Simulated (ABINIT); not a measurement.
SrSi:

```
CELL_PARAMETERS angstrom
2.41500 -5.66500 0.00000
2.41500 5.66500 0.00000
0.00000 0.00000 4.04000
ATOMIC_POSITIONS crystal
Sr 0.36000 0.64000 0.25000
Sr 0.64000 0.36000 0.75000
Si 0.06600 0.93400 0.25000
Si 0.93400 0.06600 0.75000
```

```yaml
Program: ABINIT 10.8.3 (patched build)
Task: relaxation of cell and atoms
Functional: LDA
Potentials_or_basis: JTH PAW LDA v2.0
Cutoff: 408 eV
k_mesh: 4 × 4 × 5
Occupations: fermi-dirac, width 0.05 eV
Spin: no spin polarisation
```

At the start: pressure -3.1 GPa; volume 27.64 Å³/atom.

Task: Where does the relaxation end?

Result: Over 16 steps the energy falls by 21.2 meV/atom and the volume is 25.90 Å³/atom (-6.3 %); space group Cmcm (No. 63, to 0.05 Å).

The path:
```
step  energy change (eV)  largest force (eV/Å)  pressure (GPa)  volume (Å³)
   1              0.0000                0.3388           -3.11       110.54
   2             -0.0217                0.2918           -2.71       109.49
   3             -0.0804                0.0755            0.37       103.03
   4             -0.0816                0.0521            0.00       103.68
   5             -0.0821                0.0455           -0.05       103.75
   6             -0.0842                0.0536           -0.11       103.76
   7             -0.0844                0.0486           -0.02       103.58
   8             -0.0845                0.0364            0.05       103.46
   9             -0.0846                0.0242            0.07       103.42
  10             -0.0847                0.0054            0.06       103.45
  11             -0.0847                0.0038            0.03       103.53
  12             -0.0847                0.0033            0.00       103.58
  13             -0.0847                0.0019           -0.01       103.59
  14             -0.0847                0.0003           -0.01       103.60
  15             -0.0847                0.0010           -0.01       103.60
  16             -0.0847                0.0008            0.00       103.59
```

Final structure:
```cif
data_structure
_symmetry_space_group_name_H-M 'P 1'
_symmetry_Int_Tables_number 1
_cell_length_a 6.0539
_cell_length_b 6.0539
_cell_length_c 3.9768
_cell_angle_alpha 90.000
_cell_angle_beta 90.000
_cell_angle_gamma 134.705
_cell_volume 103.59
loop_
_atom_site_label
_atom_site_type_symbol
_atom_site_fract_x
_atom_site_fract_y
_atom_site_fract_z
_atom_site_occupancy
Sr1 Sr 0.35969 0.64031 0.25000 1
Sr2 Sr 0.64031 0.35969 0.75000 1
Si1 Si 0.06353 0.93647 0.25000 1
Si2 Si 0.93647 0.06353 0.75000 1
```

Time and hardware: a run of the LDA cell relaxation behind this (4 atoms in its input) took 7.9 min on one thread of Arm Neoverse V1. Command: `abinit run.abi > log 2>&1`. The host was shared with other jobs, which can slow a run.
